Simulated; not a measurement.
# NiH: convergence with k mesh

NiH:

```
Ni H
1.0
     0.00000    1.83867    1.83867
     1.83867    0.00000    1.83867
     1.83867    1.83867    0.00000
Ni H
1 1
Direct
  0.99075 0.02953 0.98220
  0.50537 0.50208 0.48731
```

The cell comes from a database or a generator and needn't be the stable form of this composition.

The cell isn't the ideal one: atoms moved at random, drawn with an rms of 0.05 Å.

```yaml
Program: an electronic-structure code
Task: convergence study
Functional: PBEsol
Potentials_or_basis: built-in PAW
Cutoff: "420 eV (not typed: the program's choice for these potentials)"
k_mesh: 4 × 4 × 4
Occupations: cold, width 0.05 eV
Spin: collinear spin, ferromagnetic start
Starting_moments: "[1.0, 0.0] μB"
```

These are the settings of the first run; the series varies k mesh, with any setting tied to it.

Hardware: 2 threads of Arm Neoverse V1, with other jobs on the host.

```csv
k mesh,"energy less the tightest run, at zero smearing (meV/atom)",pressure (GPa),largest force (eV/Å),absolute moment (μB),SCF cycles,CPU time (s),peak memory (GiB)
4 × 4 × 4,81.60,2.56,0.072,0.04,44,8.9,0.27
5 × 5 × 5,-14.92,-1.90,0.067,0.07,18,6.1,0.28
6 × 6 × 6,17.30,-0.31,0.090,0.10,17,9.8,0.3
7 × 7 × 7,1.07,-1.28,0.068,0.00,13,13,0.33
9 × 9 × 9,1.61,-1.17,0.075,0.00,12,22,0.42
11 × 11 × 11,2.67,-1.09,0.074,0.00,13,44,0.54
14 × 14 × 14,-0.77,-1.19,0.077,0.00,13,88,0.83
17 × 17 × 17,1.63,-1.05,0.077,0.00,13,170,1.3
20 × 20 × 20,0.00,-1.19,0.076,0.00,14,260,1.9
```

Against the tightest run, the largest force stays within 0.005 eV/Å from 9 × 9 × 9 on; the absolute moment stays within 0.02 μB from 7 × 7 × 7 on. Not settled before the last step: the energy (to 1 meV/atom), the pressure (to 0.1 GPa). Meshes of other sizes hit other points, so gaps and Fermi surfaces needn't settle smoothly. The tightest run that finished is the yardstick and may itself not be fully converged.

Caveat, for the tightest run too: the PAW data sets come from PBE, with cores solved anew for the run's functional, which leaves a small shift of forces and pressure; the starting moments weren't kept.
